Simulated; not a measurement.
# Computed properties of CuRhO2 (R-3m)

All numbers come from a PAW code. (Simulation; no magnetic order is allowed.)

The cell is CuRhO2 (R-3m) from a database structure; cell and atoms were relaxed with r2SCAN. The symmetry is R-3m (No. 166, trigonal); a = 3.085 Å, c = 17.023 Å in the conventional setting, 11.70 Å³ an atom. Around Cu lie 2 O at 1.83 Å; around Rh lie 6 O at 2.05 Å; around O lie 1 Cu at 1.83 Å and 3 Rh at 2.05 Å.

```
Cu Rh O
1.0
     1.54275    0.89071    5.67430
    -1.54275    0.89071    5.67430
     0.00000   -1.78141    5.67430
Cu Rh O
1 1 2
Direct
  0.00000 0.00000 0.00000
  0.50000 0.50000 0.50000
  0.89276 0.89276 0.89276
  0.10724 0.10724 0.10724
```

Relaxed lattice by functional, symmetry kept:

| functional | k mesh | a (Å) | c (Å) | volume (Å³/atom) |
| --- | --- | --- | --- | --- |
| PBE | 8×8×8 | 3.122 | 17.115 | 12.04 |
| r2SCAN | 8×8×8 | 3.085 | 17.023 | 11.70 |
| PBEsol | 8×8×8 | 3.071 | 16.915 | 11.51 |
| LDA | 8×8×8 | 3.044 | 16.718 | 11.18 |

Gaps on the r2SCAN cell, each the least over its mesh and the special points:
```
   level    k mesh  gap (eV)      kind                                            edges  least direct gap (eV)       rough cost
     LDA  10×10×10      0.63  indirect  (-0.005, 0.359, -0.365) → (0.096, 0.422, 0.422)                   0.94   9 core-seconds
 PBE+SOC  10×10×10      0.70  indirect  (-0.005, 0.359, -0.365) → (0.096, 0.422, 0.422)                   1.05  80 core-seconds
  r2SCAN  10×10×10      0.99  indirect  (-0.005, 0.359, -0.365) → (0.096, 0.422, 0.422)                   1.48  22 core-seconds
   HSE06     6×6×6      2.25  indirect  (-0.005, 0.359, -0.365) → (0.096, 0.422, 0.422)                   3.00   6 core-minutes
DDH-PBE0     6×6×6      1.45  indirect  (-0.005, 0.359, -0.365) → (0.096, 0.422, 0.422)                   1.93   5 core-minutes
    PBE0     6×6×6      3.00  indirect  (-0.005, 0.359, -0.365) → (0.096, 0.422, 0.422)                   3.76   5 core-minutes
```
PBE+SOC: smearing of 0.02 eV; the others have fixed occupations.
Wave cutoffs: 420 eV, 500 eV (r2SCAN).
Points off the special ones are mesh points or PBE's searched band edges, reused at the other levels. PBE's own run along the path (0.73 eV) came before the search for the edges and missed one, so it isn't listed.
Costs come from shared machines and give only the order. The runs had 2 threads of Arm Neoverse V2, with other jobs on the host.

HSE06 gives an indirect gap of 2.25 eV, from k = (-0.005, 0.359, -0.365) to k = (0.096, 0.422, 0.422); the least direct gap is 3.00 eV at k = (0.100, 0.400, 0.400).

Among these functionals the gap stays indirect.

r2SCAN (ground state on 8×8×8): The electronic dielectric tensor ε∞ is 10.28 along x and y, 8.60 along z. Born charges, averaged over directions: Cu +0.68, Rh +2.88, O -1.78 e. PBE (ground state on 8×8×8): The clamped-ion dielectric constant comes out as 12.15 along x and y, 10.82 along z. Born charges, averaged over directions: Cu +0.64, Rh +2.75, O -1.70 e.

On the PBEsol cell (a = 3.071 Å, c = 16.915 Å), with PBEsol: All optical modes at Γ are real, from 138 to 686 cm⁻¹ without the longitudinal term; this says nothing of other wave vectors. With the long-range field the highest mode reaches 704 cm⁻¹. The program warns that the force constants, and all that is formed from them, aren't settled on this k mesh. The clamped-ion dielectric constant comes out as 12.53 along x and y, 11.14 along z. With the ions relaxed, ε⁰ is 14.3 along x and y, 11.7 along z. Born charges, averaged over directions: Cu +0.65, Rh +2.68, O -1.67 e.

Only the levels marked +SOC include spin-orbit coupling.

Coordinates of k points refer to the reciprocal vectors of the primitive cell of the runs.
